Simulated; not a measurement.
**What DFT gives for LaH2**

```
H La
1.0
     0.00000    2.79814    2.79814
     2.79814    0.00000    2.79814
     2.79814    2.79814    0.00000
H La
2 1
Direct
  0.25000 0.25000 0.25000
  0.75000 0.75000 0.75000
  0.00000 0.00000 0.00000
```

The numbers come from plane-wave PAW DFT: PBE, no spin polarisation, 420 eV, 10×10×10 Γ-centred k points, fermi-dirac occupations (width 0.1 eV). Nothing was relaxed.

Formation energy: -0.62 eV an atom against the elements' usual phases (free molecules for gases, crystals otherwise, with no correction for O₂ or N₂), so it is bound against them; other compounds may still compete. Relaxing would lower it.
Contacts: H–La at 2.42 Å: least valence density 0.22 e/Å³ and ELF 0.24 there. H–H at 2.80 Å: least valence density 0.08 e/Å³ and ELF 0.08 there. Both are smooth PAW fields, read partly inside the augmentation spheres.
Stress: The pressure is 2.3 GPa (compression positive), so with the atoms held at these fractions the cell would first expand.
Charges: Bader charges in e: La +1.48, H -0.74. In the mean La gives up most and H takes most.
Electronic structure: It is a metal, with about 0.98 states/eV a cell as the mean within 0.25 eV of the Fermi level, mostly La d (82 %).

Origin: a database entry at a rescaled volume. Caveats: f levels without a U or exact exchange are poorly placed.

Timing: the run behind this (3 atoms in its input) needed 18 s of wall time on one thread (processor not recorded). The program was a development build.
